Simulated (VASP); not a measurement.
Crystal: KFeF3.

```
Fe K F
1.0
     4.11980    0.00000    0.00000
     0.00000    4.11980    0.00000
     0.00000    0.00000    4.11980
Fe K F
1 1 3
Direct
  0.00000 0.00000 0.00000
  0.50000 0.50000 0.50000
  0.00000 0.00000 0.50000
  0.00000 0.50000 0.00000
  0.50000 0.00000 0.00000
```

| Item | Value |
| --- | --- |
| Program | VASP 6.6.1 |
| Task | relaxation of cell and atoms |
| Functional | RPBE |
| Potentials or basis | VASP PAW PBE potentials, release 64 (Fe, K_sv, F) |
| Cutoff | 600 eV |
| k mesh | 5 × 5 × 5 |
| Occupations | fermi-dirac, width 0.05 eV |
| Spin | collinear spin, ferromagnetic start |
| Starting moments | [3.0, 0.0, 0.0, 0.0, 0.0] μB |

At the start: pressure 6.1 GPa; volume 13.98 Å³/atom.

Problem. Where does the relaxation end?

Solution. Over 3 steps the energy falls by 22.4 meV/atom and the volume is 15.26 Å³/atom (+9.2 %); space group Pm-3m (No. 221, to 0.05 Å); moment 4.00 μB per cell.

Step by step:
```tsv
step	energy change (eV)	largest force (eV/Å)	pressure (GPa)	volume (Å³)
1	0.0000	0.0000	6.13	69.92
2	-0.1104	0.0000	0.62	75.48
3	-0.1119	0.0000	-0.04	76.32
```

Final structure:
```cif
data_structure
_symmetry_space_group_name_H-M 'P 1'
_symmetry_Int_Tables_number 1
_cell_length_a 4.2418
_cell_length_b 4.2418
_cell_length_c 4.2418
_cell_angle_alpha 90.000
_cell_angle_beta 90.000
_cell_angle_gamma 90.000
_cell_volume 76.32
loop_
_atom_site_label
_atom_site_type_symbol
_atom_site_fract_x
_atom_site_fract_y
_atom_site_fract_z
_atom_site_occupancy
Fe1 Fe 0.00000 0.00000 0.00000 1
K1 K 0.50000 0.50000 0.50000 1
F1 F 0.00000 0.00000 0.50000 1
F2 F 0.00000 0.50000 0.00000 1
F3 F 0.50000 0.00000 0.00000 1
```

Caveat: the PAW data sets were made with another functional, which shifts forces and pressure a little; a cell with one magnetic atom can't hold antiferromagnetic order, which such compounds often take.

Run time: the RPBE cell relaxation behind this (5 atoms in its input) took 2.2 min of wall time on one MPI rank of Intel Xeon Platinum 8488C (Sapphire Rapids). Command: `mpirun -np 1 vasp_std > vasp.out`. The host was shared with other jobs.
